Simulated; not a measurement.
# TePt (R-3m): notebook, part 3 of 3

The steps go on from the part before.

**7. Relaxation of cell and atoms, PBE+U**

Contents of input.yaml:

```yaml
crystal:
  lattice:
    - [1.9815661262, 1.1440577364, 6.6610334788]
    - [-1.9815661262, 1.1440577364, 6.6610334788]
    - [0.0, -2.2881154728, 6.6610334788]
  atoms:
    - { symbol: Pt, position: [0.1296666667, 0.1296666667, 0.1296666667] }
    - { symbol: Pt, position: [0.8703333333, 0.8703333333, 0.8703333333] }
    - { symbol: Te, position: [0.402, 0.402, 0.402] }
    - { symbol: Te, position: [0.598, 0.598, 0.598] }
hamiltonian:
  xc: pbe
  pseudopotentials: { kind: paw }
  hubbard: { sites: [{ species: Pt, l: d, u_eff: 8.0 }] }
kpoints:
  mp_grid: { grid: [8, 8, 8] }
scf:
  occupations: { method: fermi_dirac, width: 0.05 }
output:
  forces: true
  stress: true
  eigenvalues: true
relax:
  f_tol: 0.01
  max_steps: 40
  cell: { stress_tol: 0.05 }
```

Potentials or basis: built-in PAW.

Launch:

```console
dft run input.yaml --threads 2 --pin off --max-ram 5632MiB --backend cpu --events-out ev --progress --plain --runs-dir out
```

Output:

```text
Warning: RAYON_NUM_THREADS=2 ignored (pool sized by the plan → 2); use --threads N
basis.fft_grid_basis auto: the FFT boxes are laid along the combinations [[1, 0, -1], [0, 1, -1], [0, 0, 1]] of the cell's own vectors, 3.963, 3.963 and 7.043 Å long. The dense box has 27×27×48 points. Along the cell's own vectors, as sized, it would have 48×48×48, 3.16 times as many. Of the 12 symmetry operations that the crystal satisfies within crystal.symmetry.tolerance (time reversal apart; of a slab, those that keep its plane) the dense box along the cell's own vectors carries 12, and the one as laid loses 8 of those. basis.fft_grid_basis: typed keeps the cell's own vectors: state it where this run's energies or levels are differenced outside the engine with another run's, or held beside a run that keeps those vectors.
Pt: projections on atomic orbitals take those of the free atom [Kr 4d10 4f14] 5s2 5p6 5d9 6s1, of charge +0.00 (hamiltonian.pseudopotentials.projection_atoms); the dataset's partial waves leave at most 9.1e-5 of an orbital's norm unspanned inside its sphere
Te: projections on atomic orbitals take those of the free atom [Kr] 4d10 5s2 5p4, of charge +0.00 (hamiltonian.pseudopotentials.projection_atoms); the dataset's partial waves leave at most 7.8e-6 of an orbital's norm unspanned inside its sphere
Engine: dft, aarch64-unknown-linux-gnu
Pseudopotentials: kind: paw
Pseudopotential: Pt, paw, valence charge 18, recommended cutoff 420 eV (normal), Pt.paw
Pseudopotential: Te, paw, valence charge 16, recommended cutoff 420 eV (normal), Te.paw
[... 145 lines left out ...]
  k-point 2: bands = ["-82.8321", "-82.8200", "-37.2762", "-37.2683", "-37.1901", "-37.1523", "-37.0790", "-37.0278", "-23.9775", "-23.9767", "-23.9747", "-23.9733", "-23.9584", "-23.9574", "-23.9549", "-23.9526", "-23.9485", "-23.9467", "1.0186", "2.0748", "6.2408", "7.0967", "7.2047", "7.4302", "7.5673", "7.9437", "8.6354", "8.8750", "9.1667", "9.2623", "10.2379", "11.6037", "12.4347", "13.6449", "14.6853", "14.7999", "16.7812", "18.3142", "19.1446", "20.5671", "21.3568"]
  k-point 64: bands = ["-82.8327", "-82.8157", "-37.2696", "-37.2696", "-37.1583", "-37.1583", "-37.1097", "-37.0259", "-23.9781", "-23.9781", "-23.9744", "-23.9744", "-23.9587", "-23.9587", "-23.9532", "-23.9532", "-23.9507", "-23.9465", "0.9843", "1.3983", "6.6478", "6.7952", "6.7952", "7.0840", "7.0840", "8.1813", "9.2554", "9.2554", "9.2853", "9.2853", "10.8404", "11.5246", "14.6328", "14.6328", "14.8555", "14.8555", "17.0855", "18.1259", "18.4261", "20.5561", "20.5561"]
Occupation matrices written to <dir>
--- Relaxed structure (6 steps of the walk, 4 accepted, 1 SCFs on fresh bases) ---
  F+E_penalty+E_count = -39001.50340913 eV   max|allowed force component| = 8.349e-3 eV/Å   (the final SCF, on the basis selected at the relaxed cell)
  cell:  # Å, volume = 93.8220 Å³
    - [2.0282479693592537, 1.1710095110928764, 6.583726258680803]
    - [-2.0282479693592537, 1.1710095110928764, 6.583726258680803]
    - [-9.695258709625905e-34, -2.342019022185753, 6.583726258680803]
  atoms:
    - { symbol: Pt, position: [0.1290068488827172, 0.1290068488827172, 0.1290068488827172] }
    - { symbol: Pt, position: [0.8709931511172825, 0.8709931511172825, 0.8709931511172825] }
    - { symbol: Te, position: [0.40107082481496475, 0.40107082481496475, 0.40107082481496475] }
    - { symbol: Te, position: [0.598929175185035, 0.598929175185035, 0.598929175185035] }
```

Run time: 93 s. Hardware: 2 threads of Arm Neoverse N1, shared host; peak memory 0.64 GiB.

What came out:

- Free energy: -39001.5034 eV
- Relaxed volume: 23.46 Å³/atom
- Relaxed cell: a = 6.988 Å, b = 6.988 Å, c = 6.988 Å, α = 33.75°, β = 33.75°, γ = 33.75°
- Space group after relaxing (to 0.05 Å): R-3m (No. 166)
- Energy gained by relaxing: 21.0 meV/atom
- Ionic steps: 5
- Pressure after relaxing: 0.0 GPa
- Largest force after relaxing: 0.008 eV/Å
- Band gap on the k mesh: none (metal or under the smearing width)

Forces in eV/Å, atoms in the order of the input:
```
Pt   0.000  0.000 -0.008
Pt   0.000  0.000  0.008
Te   0.000  0.000  0.002
Te   0.000  0.000 -0.002
```

The path:
| step | energy change (eV) | largest force (eV/Å) | volume (Å³) |
| --- | --- | --- | --- |
| 1 | 0.0000 | 0.5215 | 90.60 |
| 2 | -0.0791 | 0.0473 | 94.17 |
| 3 | -0.0828 | 0.0380 | 94.07 |
| 4 | -0.0832 | 0.0084 | 93.82 |
| 5 | -0.0840 | 0.0083 | 93.82 |

Final structure:
```
Pt Te
1.0
     2.02825    1.17101    6.58373
    -2.02825    1.17101    6.58373
     0.00000   -2.34202    6.58373
Pt Te
2 2
Direct
  0.12901 0.12901 0.12901
  0.87099 0.87099 0.87099
  0.40107 0.40107 0.40107
  0.59893 0.59893 0.59893
```

Levels at points of the mesh, in eV from the Fermi level:
| k point | band 32 | band 33 | band 34 | band 35 | band 36 | band 37 |
| --- | --- | --- | --- | --- | --- | --- |
| (0.00, 0.00, 0.00) | 0.58 | 0.58 | 0.96 | 1.73 | 2.58 | 2.58 |
| (0.00, 0.00, -0.50) | -3.01 | -2.24 | -0.68 | 0.46 | 0.88 | 2.52 |
| (0.00, -0.50, -0.50) | -3.10 | -1.58 | -1.25 | -1.16 | 2.28 | 4.32 |
| (-0.50, -0.50, -0.50) | -1.80 | 1.31 | 1.31 | 1.54 | 1.54 | 3.77 |

Eigenvalues of the final occupation matrices:
| site | spin | trace | eigenvalues |
| --- | --- | --- | --- |
| site 1 | 1 | 4.65 | 0.86 0.86 0.98 0.98 0.98 |
| site 2 | 1 | 4.65 | 0.86 0.86 0.98 0.98 0.98 |

Caveat: the plane-wave basis is chosen anew once the cell has moved, so the energies of steps on either side of that aren't comparable; U without spin polarisation on a metal has little footing; the U is typed as a test and isn't derived for this compound.

**8. The runs side by side**

| U | gap on the mesh (eV) | pressure (GPa) | relaxed volume (Å³/atom) | largest force (eV/Å) |
| --- | --- | --- | --- | --- |
| Pt d U = 2 eV | none | 0.0 | 23.73 | - |
| Pt d U = 3 eV | none | 0.0 | 23.66 | 0.01 |
| Pt d U = 4 eV | none | 0.0 | 23.62 | - |
| Pt d U = 5 eV | none | 0.0 | 23.54 | - |
| Pt d U = 6 eV | none | 0.0 | 23.52 | - |
| Pt d U = 8 eV | none | 0.0 | 23.46 | 0.01 |

Alike in all rows: task relaxation of cell and atoms; level PBE+U; potentials or basis built-in PAW; no spin polarisation; cell relaxed; k mesh 8 × 8 × 8; cutoff (eV) 420; smearing fermi-dirac 0.05 eV.

Caveats: the plane-wave basis is chosen anew once the cell has moved, so the energies of steps on either side of that aren't comparable; U without spin polarisation on a metal has little footing; the U is typed as a test and isn't derived for this compound.

Absolute energies hang on the potentials; compare differences alone.
